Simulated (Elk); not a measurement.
# CaO (Fm-3m): what TB-mBJ changes

```
CELL_PARAMETERS angstrom
0.00000 2.40650 2.40650
2.40650 0.00000 2.40650
2.40650 2.40650 0.00000
ATOMIC_POSITIONS crystal
Ca 0.00000 0.00000 0.00000
O 0.50000 0.50000 0.50000
```

The conventional cell has a = 4.813 Å, b = 4.813 Å, c = 4.813 Å, α = 90.00°, β = 90.00°, γ = 90.00°. Ca (atom 1) is surrounded by 6 O at 2.41 Å. O (atom 2) is surrounded by 6 Ca at 2.41 Å.

Unless marked otherwise, the numbers come from LDA, all-electron APW+lo in Elk 11.2.3 with local patches, scalar-relativistic. k mesh 8×8×8, Fermi-Dirac smearing of 0.027 eV, RKmax 7.5. Cell and positions are as listed in the database, not relaxed.

**Question.** The LDA gap on a 16×16×16 mesh is 3.489 eV. What does the TB-mBJ potential give (16×16×16 mesh)?

**Answer.** 5.147 eV with c = 1.407; the least direct gap is 5.470 eV.

**Question.** How do the optical peaks compare (independent particles; heights depend on the line widths given, and the highest peak can be another feature in each run)?

**Answer.** LDA:

| Quantity | Value |
| --- | --- |
| Window top | 30 eV |
| Line width | 0.1088 eV |
| Further gaussian width | 0.3 eV |
| Highest loss peak energy x | 12.13 eV |
| Highest loss peak height x | 1.839 |
| Highest eps2 peak energy x | 9.443 eV |
| Highest eps2 peak height x | 5.735 |
| Refractive index at 1 eV, x-polarised | 2.018 |
| Refractive index at 2 eV, x-polarised | 2.064 |

TB-mBJ:

```
Window top                            : 30 eV
Line width                            : 0.1361 eV
Further gaussian width                : 0.3 eV
Highest loss peak energy x            : 12.12 eV
Highest loss peak height x            : 1.705
Highest eps2 peak energy x            : 9.384 eV
Highest eps2 peak height x            : 6.428
Refractive index at 1 eV, x-polarised : 1.774
Refractive index at 2 eV, x-polarised : 1.794
```

**Question.** How do the band masses compare? Directions are Cartesian, branches that no parabola fits are left out, and branches are counted from each run's own edge, so equal numbers needn't be the same band.

**Answer.** LDA:

* Band gap: 3.489 eV

| side | k a (r.l.u.) | k b (r.l.u.) | k c (r.l.u.) | direction | number | level from edge (eV) | band mass (mₑ) |
| --- | --- | --- | --- | --- | --- | --- | --- |
| conduction | 0.5 | 0.5 | 0 | 100 | 1 | 0 | 0.425 |
| conduction | 0.5 | 0.5 | 0 | 001 | 1 | 0 | 1.4 |
| conduction | 0.5 | 0.5 | 0 | 110 | 1 | 0 | 0.425 |
| conduction | 0.5 | 0.5 | 0 | 111 | 1 | 0 | 0.554 |

TB-mBJ:

| Quantity | Value |
| --- | --- |
| Band gap | 5.147 eV |

```tsv
side	k a (r.l.u.)	k b (r.l.u.)	k c (r.l.u.)	direction	number	level from edge (eV)	band mass (mₑ)
conduction	0.5	0.5	0	100	1	0	0.548
conduction	0.5	0.5	0	001	1	0	1.69
conduction	0.5	0.5	0	110	1	0	0.548
conduction	0.5	0.5	0	111	1	0	0.707
```

**Question.** On TB-mBJ bands, with local fields and a 12×12×12 mesh, what does TDDFT give with the long-range kernel (α = 0.5)?

**Answer.** 

```
Window top                            : 30 eV
Line width                            : 0.1361 eV
Further gaussian width                : 0.3 eV
Highest loss peak energy x            : 12.29 eV
Highest loss peak height x            : 1.933
Highest eps2 peak energy x            : 9.245 eV
Highest eps2 peak height x            : 6.05
Refractive index at 1 eV, x-polarised : 1.741
Refractive index at 2 eV, x-polarised : 1.761
```

**Question.** How do the TB-mBJ gap and conduction levels move with ln V (eV, read on the k mesh of the ground-state run, against the valence maximum; volume scaled by ±2 % with shape and fractional positions held)?

**Answer.** 

```
Gap slope      : -0.4799 eV
TB-mBJ c slope : -0.1141
```

| name | level slope (eV) |
| --- | --- |
| Gamma | -8.7 |
| L | -5.19 |
| K | -2.28 |
| X | -0.48 |
| W | -3.66 |

Known limits: TB-mBJ has no energy functional, levels alone carry meaning; semilocal gaps are low, and what follows the gap (onsets, screening, light masses) shifts with it; this read-out of Elk was held against a second program or published values on a few crystals only; spectra summed at the mesh points alone; without spin-orbit coupling, bands that meet at the valence top are not the light and heavy holes of experiment; TB-mBJ tends to narrow bands, so its masses often come out heavy; local fields cut at few waves; alpha typed freely, not fitted to the dielectric constant.

Run times: 10 timed runs behind this (inputs of 2 atoms) took 6.7 s to 9.7 min of wall time each (median 14 s), on one thread of Arm Neoverse V1. Launch command: `OMP_NUM_THREADS=1 elk`. The hosts were shared with other jobs.
